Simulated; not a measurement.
# Ta2O5 (Pmmm): relaxation of the atoms with PBE

Aim: the relaxation of the atoms of Ta2O5 with PBE.

Program: an electronic-structure code. These are calculated values, not measurements. Logs are shortened: lines on timing, memory, paths and dates and some standing lists are left out, and cuts for length are marked.

**1. The cell of the first run**

The structure is orthorhombic, space group Pmmm (No. 47). Conventional cell: a = 3.824 Å, b = 4.053 Å, c = 6.217 Å, α = 90.00°, β = 90.00°, γ = 90.00°. Ta (site symmetry mmm) has 6 O at 1.91 to 2.03 Å as nearest neighbours. Around Ta (site symmetry mmm) lie 6 O at 2.03 to 2.22 Å. Around O (site symmetry mmm) lie 2 Ta at 2.03 Å. O (site symmetry mmm) has 2 Ta at 1.91 Å as nearest neighbours. Around O (site symmetry mmm) lie 2 Ta at 2.03 Å. O (site symmetry mm2) is surrounded by 3 Ta at 1.98 to 2.22 Å and 1 O at 2.25 Å.

**2. Relaxation of the atoms, PBE (strained by +4 %)**

Contents of input.yaml:

```yaml
crystal:
  lattice:
    - [3.82408, 0.0, 0.0]
    - [0.0, 4.05288, 0.0]
    - [0.0, 0.0, 6.217]
  atoms:
    - { symbol: Ta, position: [0.0, 0.0, 0.0] }
    - { symbol: Ta, position: [0.5, 0.0, 0.5] }
    - { symbol: O, position: [0.0, 0.5, 0.0] }
    - { symbol: O, position: [0.5, 0.0, 0.0] }
    - { symbol: O, position: [0.5, 0.5, 0.5] }
    - { symbol: O, position: [0.0, 0.0, 0.681] }
    - { symbol: O, position: [0.0, 0.0, 0.319] }
hamiltonian:
  xc: pbe
  pseudopotentials: { kind: paw }
kpoints:
  mp_grid: { grid: [5, 5, 4] }
scf:
  occupations: { method: fermi_dirac, width: 0.05 }
output:
  forces: true
  stress: true
  eigenvalues: true
  write_density: true
  write_potential: true
  elf: true
  volumetric_format: npy
relax:
  f_tol: 0.01
  max_steps: 40
```

Potentials or basis: built-in PAW.

Run with:

```sh
dft run input.yaml --threads 4 --pin off --max-ram 11264MiB --backend cpu --events-out ev --progress --plain --runs-dir out
```

Output:

```text
Warning: output.stress: scf.convergence.dr2_threshold = 1e-7 eV (the SCF's general default) is looser than the 7e-10 eV advised for a printed stress (1e-10 eV for each atom of the cell: 7). What an SCF threshold leaves in a stress goes as its square root, and in the free energy as the threshold itself, and one threshold admits the most on a small cell: of the crystals measured, under no hybrid functional and no lock of the moments, on runs that ended without the residual-converged pass, on stresses that held no estimate of that error, the worst erred by over 100 MPa in a component at 1e-7 eV an atom and by under 5 at 1e-10. Every solve of this run answers to scf.convergence.dr2_threshold, and the tensor of one is reported: a single SCF on the reported geometry and on this run's grids (its basis.xc_grid and basis.ecutrho_ratio typed), with scf.convergence.dr2_threshold at 7e-10 eV or tighter, prints it and tightens no other solve. Else set scf.convergence.dr2_threshold to 7e-10 eV or tighter. The threshold is an SCF's pass mark: one that does not reach it within its budget of iterations ends unconverged, or closes short of it on a stop that the run arms, and scf.convergence.dr2_threshold's page says what that costs each kind of run
Warning: RAYON_NUM_THREADS=4 ignored (pool sized by the plan → 4); use --threads N
Engine: dft, aarch64-unknown-linux-gnu
Pseudopotentials: kind: paw
Pseudopotential: Ta, paw, valence charge 13, recommended cutoff 420 eV (normal), Ta.paw
Pseudopotential: O, paw, valence charge 6, recommended cutoff 420 eV (normal), O.paw
Functional definition: PBE
  parameter kappa = 0.804
  parameter beta = 0.06672455060314922
  exchange = pbe_x(kappa = kappa, mu = beta*pi^2/3)
  correlation = pbe_c(beta = beta)
Crystal: 7 atoms, lattice volume = 96.354 Å³
Basis set: ecut = 420 eV, 1893 PW (Γ), exchange–correlation on 54×60×90 points (8 copies of the dense FFT grid, shifted against one another)
Bands: 35, of which v1, the nominal top of the filled ones, is band 28 counted from 1 (27 counted from 0)
Symmetry: 8 space group operations
Space group: Pmmm (ITA 47), of the structure as read, at distance tolerance 4.6e-5 Å
k-points: 27 of 100
Non-local potential: Ta, projectors of the file, l = 0: 3, l = 1: 2, l = 2: 2, l = 3: 1
Non-local potential: O, projectors of the file, l = 0: 2, l = 1: 2, l = 2: 1
PAW form: soft (Blöchl's): semilocal exchange-correlation on the pseudo side does not see the compensation charge
PAW one-centre angular grid: Ta, 590 points (default); XC on 64 Gauss nodes
PAW one-centre angular grid: O, 110 points (default); XC on 64 Gauss nodes
Initial density: superposition of atomic densities (neutral atoms: chi_scale 0, normalization atom), corrected by the library's trained network
Initial wavefunctions: pseudopotential atomic-orbital guess
Functional: x = pbe(κ = 0.804, μ = 0.2195149727645171), c = pbe(β = 0.06672455060314922)
SCF iter   1: F=—  HF=-22706.322443 eV  |F-HF|=—  |Δ(HF+E_count)|=         —  Δρ=8.54e-3  dr2=1.06e-1  ethr=1.77e-3  ⟨swp⟩=5.8  Hψ=3944  notcnv=0  defer=5
preconditioner: auto → Resta (q_TF=auto, 2.492 Å⁻¹)  ε∞=6.6  [insulator: Δε(μ)=0.556 eV  Ē_g=10.145 eV  σ=0.050 eV  W_gap=0.99  n_scr=28 (ndim 8)  ℏωp=23.9 eV  f_vac=0.104  D(μ)=0.03/eV (n_scr^D=0)  ε∞_Penn≈6.6]
SCF iter   2: F=—  HF=-22706.304299 eV  |F-HF|=—  |Δ(HF+E_count)|=   1.81e-2  Δρ=4.55e-3  dr2=1.71e-2  ethr=1.89e-4  ⟨swp⟩=2.5  Hψ=1694  notcnv=0  defer=22
SCF iter   3: F=—  HF=-22706.301859 eV  |F-HF|=—  |Δ(HF+E_count)|=   2.44e-3  Δρ=2.06e-3  dr2=6.16e-3  ethr=3.06e-5  ⟨swp⟩=2.0  Hψ=1396  notcnv=0  defer=22
SCF iter   4: F=—  HF=-22706.301272 eV  |F-HF|=—  |Δ(HF+E_count)|=   5.87e-4  Δρ=9.31e-4  dr2=8.92e-4  ethr=1.10e-5  ⟨swp⟩=2.6  Hψ=1480  notcnv=0  defer=22
SCF iter   5: F=—  HF=-22706.301298 eV  |F-HF|=—  |Δ(HF+E_count)|=   2.61e-5  Δρ=9.11e-4  dr2=9.30e-4  ethr=1.59e-6  ⟨swp⟩=2.0  Hψ=1356  notcnv=0  defer=22
SCF iter   6: F=—  HF=-22706.301192 eV  |F-HF|=—  |Δ(HF+E_count)|=   1.06e-4  Δρ=1.93e-4  dr2=6.16e-5  ethr=1.59e-6  ⟨swp⟩=2.0  Hψ=1265  notcnv=0  defer=22
SCF iter   7: F=—  HF=-22706.301197 eV  |F-HF|=—  |Δ(HF+E_count)|=   5.35e-6  Δρ=1.22e-4  dr2=1.28e-5  ethr=1.10e-7  ⟨swp⟩=2.0  Hψ=1397  notcnv=0  defer=22
SCF iter   8: F=—  HF=-22706.301198 eV  |F-HF|=—  |Δ(HF+E_count)|=   1.25e-6  Δρ=6.41e-5  dr2=6.74e-6  ethr=2.28e-8  ⟨swp⟩=2.0  Hψ=1405  notcnv=0  defer=22
SCF iter   9: F=-22706.301198 eV  HF=-22706.301198 eV  |F-HF|=9.27e-8  |Δ(HF+E_count)|=   4.85e-7  Δρ=1.35e-5  dr2=2.07e-7  ethr=4.46e-9  ⟨swp⟩=11.9  Hψ=6737  notcnv=0
SCF 1 converged in 9 iterations: F = -22706.301198 eV  dr2 = 2.07e-7
relax step   1: F+E_penalty+E_count = -22706.30119778 eV  Δ(F+E_penalty+E_count) = +0.000e0 eV  max|allowed force component| = 7.810e-1 eV/Å  Δτ_max = 0.0000 Å  (9 SCF iters, dr2 threshold 2.50e-6 eV, accepted)
Initial density: handed on by an earlier stage of this run
Initial wavefunctions: those handed on with the density
iter 1 solved again at ethr=6.75e-6 eV; its pass at ethr=3.10e-3 eV (dr2=3.78e-3 eV) is discarded
SCF iter   1: F=—  HF=-22706.315756 eV  |F-HF|=—  |Δ(HF+E_count)|=         —  Δρ=1.70e-3  dr2=3.86e-3  ethr=6.75e-6  ⟨swp⟩=2.0  Hψ=2879  notcnv=0  defer=21
preconditioner: auto → Resta (q_TF=auto, 2.492 Å⁻¹)  ε∞=6.7  [insulator: Δε(μ)=0.320 eV  Ē_g=10.061 eV  σ=0.050 eV  W_gap=0.92  n_scr=28 (ndim 8)  ℏωp=23.9 eV  f_vac=0.105  D(μ)=0.42/eV (n_scr^D=0)  ε∞_Penn≈6.7]
SCF iter   2: F=—  HF=-22706.315120 eV  |F-HF|=—  |Δ(HF+E_count)|=   6.37e-4  Δρ=8.94e-4  dr2=7.25e-4  ethr=6.75e-6  ⟨swp⟩=2.0  Hψ=972  notcnv=0  defer=21
SCF iter   3: F=—  HF=-22706.315032 eV  |F-HF|=—  |Δ(HF+E_count)|=   8.76e-5  Δρ=5.26e-4  dr2=2.81e-4  ethr=1.29e-6  ⟨swp⟩=2.0  Hψ=1354  notcnv=0  defer=21
SCF iter   4: F=—  HF=-22706.314985 eV  |F-HF|=—  |Δ(HF+E_count)|=   4.69e-5  Δρ=1.31e-4  dr2=1.71e-5  ethr=6.81e-8  ⟨swp⟩=13.1  Hψ=8231  notcnv=0
SCF iter   5: F=-22706.314981 eV  HF=-22706.314983 eV  |F-HF|=1.65e-6  |Δ(HF+E_count)|=   2.14e-6  Δρ=6.27e-5  dr2=3.92e-6  ethr=3.05e-8  ⟨swp⟩=11.5  Hψ=7375  notcnv=0
SCF 2 converged in 5 iterations: F = -22706.314981 eV  dr2 = 3.92e-6
relax step   2: F+E_penalty+E_count = -22706.31498132 eV  Δ(F+E_penalty+E_count) = -1.378e-2 eV  max|allowed force component| = 1.920e-1 eV/Å  Δτ_max = 0.0234 Å  (5 SCF iters, dr2 threshold 3.81e-5 eV, accepted)
SCF iter   1: F=—  HF=-22706.315961 eV  |F-HF|=—  |Δ(HF+E_count)|=         —  Δρ=3.56e-4  dr2=1.58e-4  ethr=2.75e-6  ⟨swp⟩=2.1  Hψ=2033  notcnv=0  defer=11
preconditioner: auto → Resta (q_TF=auto, 2.492 Å⁻¹)  ε∞=6.7  [insulator: Δε(μ)=0.344 eV  Ē_g=10.062 eV  σ=0.050 eV  W_gap=0.94  n_scr=28 (ndim 8)  ℏωp=23.9 eV  f_vac=0.105  D(μ)=0.32/eV (n_scr^D=0)  ε∞_Penn≈6.7]
SCF iter   2: F=—  HF=-22706.315874 eV  |F-HF|=—  |Δ(HF+E_count)|=   8.68e-5  Δρ=1.77e-4  dr2=2.57e-5  ethr=2.82e-7  ⟨swp⟩=1.1  Hψ=1164  notcnv=0  defer=11
SCF iter   3: F=—  HF=-22706.315872 eV  |F-HF|=—  |Δ(HF+E_count)|=   2.63e-6  Δρ=9.60e-5  dr2=8.20e-6  ethr=4.59e-8  ⟨swp⟩=2.0  Hψ=1330  notcnv=0  defer=11
SCF iter   4: F=-22706.315870 eV  HF=-22706.315870 eV  |F-HF|=9.07e-8  |Δ(HF+E_count)|=   1.32e-6  Δρ=2.44e-5  dr2=3.31e-7  ethr=4.11e-9  ⟨swp⟩=10.7  Hψ=6982  notcnv=0
SCF 3 converged in 4 iterations: F = -22706.315870 eV  dr2 = 3.31e-7
relax step   3: F+E_penalty+E_count = -22706.31587021 eV  Δ(F+E_penalty+E_count) = -8.889e-4 eV  max|allowed force component| = 2.256e-3 eV/Å  Δτ_max = 0.0047 Å  (4 SCF iters, dr2 threshold 2.30e-6 eV, accepted)
iter 1 solved again at ethr=8.84e-10 eV; its pass at ethr=3.10e-3 eV (dr2=4.95e-7 eV) is discarded
SCF iter   1: F=—  HF=-22706.315935 eV  |F-HF|=—  |Δ(HF+E_count)|=         —  Δρ=3.10e-5  dr2=4.86e-7  ethr=8.84e-10  ⟨swp⟩=2.0  Hψ=2574  notcnv=0
preconditioner: auto → Resta (q_TF=auto, 2.492 Å⁻¹)  ε∞=6.7  [insulator: Δε(μ)=0.337 eV  Ē_g=10.062 eV  σ=0.050 eV  W_gap=0.93  n_scr=28 (ndim 8)  ℏωp=23.9 eV  f_vac=0.105  D(μ)=0.34/eV (n_scr^D=0)  ε∞_Penn≈6.7]
SCF iter   2: F=—  HF=-22706.315870 eV  |F-HF|=—  |Δ(HF+E_count)|=   6.43e-5  Δρ=1.64e-5  dr2=1.80e-7  ethr=8.68e-10  ⟨swp⟩=3.0  Hψ=1853  notcnv=0
SCF iter   3: F=-22706.315870 eV  HF=-22706.315870 eV  |F-HF|=1.75e-10  |Δ(HF+E_count)|=   7.19e-9  Δρ=8.48e-6  dr2=4.37e-8  ethr=1.79e-10  ⟨swp⟩=8.5  Hψ=5676  notcnv=0
SCF 4 converged in 3 iterations: F = -22706.315870 eV  dr2 = 4.37e-8
relax step   4: F+E_penalty+E_count = -22706.31587030 eV  Δ(F+E_penalty+E_count) = -8.378e-8 eV  max|allowed force component| = 2.231e-3 eV/Å  Δτ_max = 0.0000 Å  (3 SCF iters, accepted)
SCF converged after 3 iterations
Free energy (F): -22706.315870 eV
Harris-Foulkes:  -22706.315870 eV  (|F-HF|=1.75e-10)
Internal energy: -22706.311786 eV  (E = F + TS)
E sigma→0 (E₀):  -22706.313828 eV
Entropy (-TS):   -0.004084 eV (-0.583 meV/atom)
Fermi energy:    8.136741 eV
--- Per-component energies (eV) ---
  E_band       = -532.942807
  E_kinetic    = 1587.101031
  E_local      = -3853.428673  (includes V_loc(G=0)·N_el)
  E_nonlocal   = 265.259763
  E_hartree    = 1369.676500
  E_xc         = -799.029146
  E_vxc        = -869.551336  (∫ρ·V_xc dr)
  E_paw        = -17581.370650  (= ΣΔE_a)
  E_vpaw       = -401.690195  (= ΣTr[D̂ρ^β])
  E_aug_tail   = 0.012323  (compensation charges beyond the density's cutoff)
  E_ewald      = -3694.532934
  E_smearing   = -0.004084  (= −TS)
  E_closure    = 0.000000  (closes the sum)
  Σ components = -22706.315870   (vs F -22706.315870, Δ=0.00e0)
--- Forces (eV/Å), atoms counted from 1 ---
  atom   1  Ta    -0.00000000     0.00000000     0.00000000
  atom   2  Ta     0.00000000     0.00000000     0.00000000
  atom   3  O      0.00000000     0.00000000     0.00000000
  atom   4  O      0.00000000     0.00000000     0.00000000
  atom   5  O      0.00000000     0.00000000     0.00000000
  atom   6  O      0.00000000     0.00000000    -0.00223137
  atom   7  O      0.00000000     0.00000000     0.00223137
  max |Σ_I F_I| component: 9.47e-30 eV/Å
--- Stress (GPa, compression-positive) ---
      -15.144363       0.000000       0.000000
        0.000000     -26.610003       0.000000
        0.000000       0.000000       8.656996
  P = ⅓ Tr σ = -11.0325 GPa (-110.325 kbar)
--- Band table (eV; the first three rows and the last of 27) ---
  k-point 0: bands = ["-62.3639", "-59.8833", "-28.8944", "-28.5210", "-28.4864", "-26.5735", "-26.5682", "-26.2126", "-11.0154", "-10.3619", "-10.0918", "-8.9902", "-8.4074", "1.1174", "2.2234", "4.0639", "4.2628", "4.4948", "4.8485", "5.3265", "5.5381", "5.6968", "5.9479", "6.0724", "6.7907", "7.1687", "7.4772", "7.5876", "8.2994", "8.7254", "8.9990", "10.1305", "10.2689", "11.5898", "12.4403"]
  k-point 1: bands = ["-62.3639", "-59.8833", "-28.8936", "-28.5210", "-28.4863", "-26.5736", "-26.5699", "-26.2126", "-10.8478", "-10.3814", "-10.0702", "-9.2567", "-8.4001", "1.6778", "2.3298", "3.9153", "4.1967", "4.4561", "4.8656", "5.3844", "5.3941", "5.6821", "5.9571", "6.0039", "6.0671", "7.1518", "7.2261", "7.5846", "8.7345", "8.7654", "9.1242", "10.2539", "10.4692", "11.4094", "12.6254"]
  k-point 2: bands = ["-62.3639", "-59.8833", "-28.8928", "-28.5210", "-28.4863", "-26.5737", "-26.5717", "-26.2126", "-10.5448", "-10.4969", "-10.0012", "-9.6024", "-8.3962", "2.4609", "2.4733", "3.7385", "4.1394", "4.5548", "4.8425", "4.8784", "5.3355", "5.4296", "5.6644", "5.9520", "5.9738", "7.1308", "7.1366", "7.5817", "8.7437", "9.2254", "9.2650", "10.2388", "10.8492", "11.2131", "12.7346"]
  k-point 26: bands = ["-62.3628", "-59.8824", "-28.8818", "-28.5711", "-28.5528", "-26.7106", "-26.5593", "-26.2652", "-9.8802", "-9.8365", "-9.2593", "-8.9304", "-7.5104", "1.3260", "1.6078", "1.6381", "2.6533", "3.2158", "3.3782", "3.5930", "3.8920", "4.3181", "4.6138", "4.8904", "5.4072", "5.9248", "7.2646", "7.9616", "8.9625", "10.6242", "10.7759", "11.4126", "12.5662", "13.2714", "14.1712"]
--- Relaxed structure (4 steps of the walk, 4 accepted, 0 SCFs on fresh bases) ---
  F+E_penalty+E_count = -22706.31587030 eV   max|allowed force component| = 2.231e-3 eV/Å
  atoms:
    - { symbol: Ta, position: [0.0, 0.0, 0.0] }
    - { symbol: Ta, position: [0.5, 0.0, 0.5] }
    - { symbol: O, position: [0.0, 0.5, 0.0] }
    - { symbol: O, position: [0.5, 0.0, 0.0] }
    - { symbol: O, position: [0.5, 0.5, 0.5] }
    - { symbol: O, position: [0.0, 0.0, 0.6779877993667243] }
    - { symbol: O, position: [0.0, 0.0, 0.32201220063327574] }
```

Wall time 6.7 s (4 threads of Arm Neoverse V1, shared host); peak memory 0.45 GiB.

Results:

| Property | Result |
| --- | --- |
| Free energy | -22706.3159 eV |
| Energy gained by relaxing | 2.1 meV/atom |
| Ionic steps | 4 |
| Pressure after relaxing | -11.0 GPa |
| Band gap on the k mesh | 0.34 eV, indirect (least direct gap 0.38 eV) |

Forces on the atoms (eV/Å):
```
Ta   0.000  0.000  0.000
Ta   0.000  0.000  0.000
O    0.000  0.000  0.000
O    0.000  0.000  0.000
O    0.000  0.000  0.000
O    0.000  0.000 -0.002
O    0.000  0.000  0.002
```

Step by step:
```csv
step,energy change (eV),largest force (eV/Å)
1,0.0000,0.7810
2,-0.0138,0.1920
3,-0.0147,0.0023
4,-0.0147,0.0022
```

Final structure:
```yaml
crystal:
  lattice:
    - [3.82408, 0.00000, 0.00000]
    - [0.00000, 4.05288, 0.00000]
    - [0.00000, 0.00000, 6.21700]
  atoms:
    - { symbol: Ta, position: [0.00000, 0.00000, 0.00000] }
    - { symbol: Ta, position: [0.50000, 0.00000, 0.50000] }
    - { symbol: O, position: [0.00000, 0.50000, 0.00000] }
    - { symbol: O, position: [0.50000, 0.00000, 0.00000] }
    - { symbol: O, position: [0.50000, 0.50000, 0.50000] }
    - { symbol: O, position: [0.00000, 0.00000, 0.67799] }
    - { symbol: O, position: [0.00000, 0.00000, 0.32201] }
```

Caveat: odd divisions of the mesh miss points on the zone boundary, where band edges often lie, so the gap on the mesh can be too wide; the pressure holds a Pulay correction of +0.6 GPa for the finite cutoff; spin-orbit coupling is left out, which moves the levels of the heavy elements; the thresholds are loose for stress. A k mesh can miss the band edges.
